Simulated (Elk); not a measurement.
# Where the states of TmMg lie

```
Tm Mg
1.0
     3.74697    0.00000    0.00000
     0.00000    3.74697    0.00000
     0.00000    0.00000    3.74697
Tm Mg
1 1
Cartesian
  1.8735 1.8735 1.8735
  0.0000 0.0000 0.0000
```

The cell is the one relaxed in the Materials Project (mp-1505), not relaxed further here; entries there can be hypothetical.

Where the f shell is localised, expect the real compound to differ from this run without U.

Runs of this kind can end on a higher state of the open shell or of the magnetic order, so this needn't be the ground state of the method.

Spin–orbit coupling is left out, though it moves levels of the heavy atoms by tenths of an eV or more.

The calculation used DFT, PBE, all-electron APW+lo, Dirac cores, scalar-relativistic bands in Elk 11.2.3 with local patches.

Sampling and basis: a Γ-centred 8×8×8 k mesh, Fermi–Dirac smearing of 0.0544 eV, R·Kmax = 8 on the mean sphere radius, lmax = 10, spin-polarised from start moments Tm1 up, ending with a cell moment of 1.24 μB; Elk's stock basis has no local orbital for empty d or f shells, so empty levels can lie too high; no run of a second program bears this one out, and levels, gaps and moments can depend on Elk's basis and start.

(1) Which of the resolved shells contributes most within 0.3 eV of the Fermi level?

(2) Where is the centre of the filled Tm f states between -15 eV and the top of the filled states?

(3) Tabulate the density of states.

## Answers

(1) Tm f, with 74 % of all states there; Tm d follows with 6 %.

(2) -0.94 eV from the Fermi level.

(3) States per eV and cell, averaged over 0.6 eV, from -6.1 to 5.9 eV, with energies (bin centres) from the Fermi level; empty bins are left out. The partial columns, the largest 4 alone, are parts inside the muffin-tin spheres by angular momentum, or the part between the spheres (interstitial), summed over atoms of an element and both spins.
```
E (eV)  spin-up  spin-down  Tm f  interstitial  Tm d  Mg p
  -5.9     0.03       0.03  0.00          0.04  0.00  0.00
  -5.3     0.10       0.10  0.00          0.15  0.00  0.00
  -4.8     0.16       0.16  0.00          0.22  0.00  0.00
  -4.2     0.22       0.22  0.00          0.30  0.01  0.01
  -3.6     0.29       0.29  0.00          0.40  0.02  0.02
  -3.0     0.41       0.41  0.00          0.56  0.05  0.02
  -2.4     0.51       0.47  0.03          0.62  0.10  0.02
  -1.9     2.89       0.36  2.48          0.53  0.08  0.04
  -1.3     7.79       0.70  7.38          0.76  0.12  0.06
  -0.7     2.90       5.75  7.17          0.99  0.25  0.11
  -0.1     0.74       6.13  5.44          0.95  0.28  0.10
   0.5     0.90       2.19  1.37          1.06  0.45  0.10
   1.0     0.53       0.59  0.06          0.60  0.35  0.04
   1.6     0.82       0.77  0.03          0.82  0.54  0.04
   2.2     0.88       0.85  0.03          0.85  0.67  0.07
   2.8     1.49       1.43  0.03          1.40  1.17  0.11
   3.3     1.06       1.17  0.03          1.03  0.95  0.05
   3.9     0.49       0.51  0.01          0.40  0.51  0.02
   4.5     0.37       0.40  0.01          0.28  0.39  0.02
   5.1     0.29       0.28  0.01          0.22  0.23  0.03
   5.7     0.58       0.51  0.03          0.44  0.41  0.05
```

Timing: the Elk run behind this (2 atoms in its input) needed 4.8 min of wall time on one thread (processor not recorded). Command: `OMP_NUM_THREADS=1 elk`.
